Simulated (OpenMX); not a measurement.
CsI under changes of volume

One of the cells (60.742 Å³/atom); the others are scaled copies at fixed shape and fractional positions:

```
Cs I
1.0
     0.00000    3.93094    3.93094
     3.93094    0.00000    3.93094
     3.93094    3.93094    0.00000
Cs I
1 1
Direct
  0.00000 0.00000 0.00000
  0.50000 0.50000 0.50000
```

The cell comes from a database or a generator and needn't be the stable form of this composition.

```yaml
Program: OpenMX 3.8.5
Functional: PBE
Potentials_or_basis: OpenMX 2013 PBE set, Cs12.0-s3p2d2, I7.0-s3p2d2f1, fixed grid of 45 × 45 × 45 points
k_mesh: 7 × 7 × 7
Occupations: fermi-dirac, width 0.05 eV
Spin: no spin polarisation
```

```csv
volume (Å³/atom),energy over the lowest point (meV/atom),gap on the mesh (eV)
55.978,15.07,4.16
57.169,8.70,4.11
58.360,4.25,4.07
60.742,0.00,3.99
61.933,0.02,3.95
63.124,?,?
```

**Question.** What does the run at 63.124 Å³/atom give?

**Answer.** Energy over the lowest point 1.03 meV/atom; gap on the mesh 3.91 eV.

Worked out: A Birch-Murnaghan fit of order 3 (a polynomial in V^(-2/3)) to the other rows has its minimum at 61.33 Å³/atom with B0 = V·E''(V) = 8.9 GPa and B' = 4.1. It gives 1.24 meV/atom at 63.124 Å³/atom, against the run's 1.03. A straight line through the other rows of the gap, of slope -2.05 eV per unit of ln V (its deformation potential), extrapolates to 3.91 eV, against the run's 3.91.

Energies are extrapolated to zero smearing.

Caveats: spin-orbit coupling is left out, which moves the levels of the heavy elements; an odd mesh through Γ misses points on the zone boundary, where band edges often lie; the basis of atomic orbitals isn't converged, which shifts pressures, moduli and gaps.

Timing: 6 timed runs behind this (PBE single point; inputs of 2 atoms) needed 76 to 86 s of wall time each (median 80 s), on one thread of Arm Neoverse V2. Launch command: `openmx CsI.dat -nt 1 > CsI.std`. The hosts were shared with other jobs.
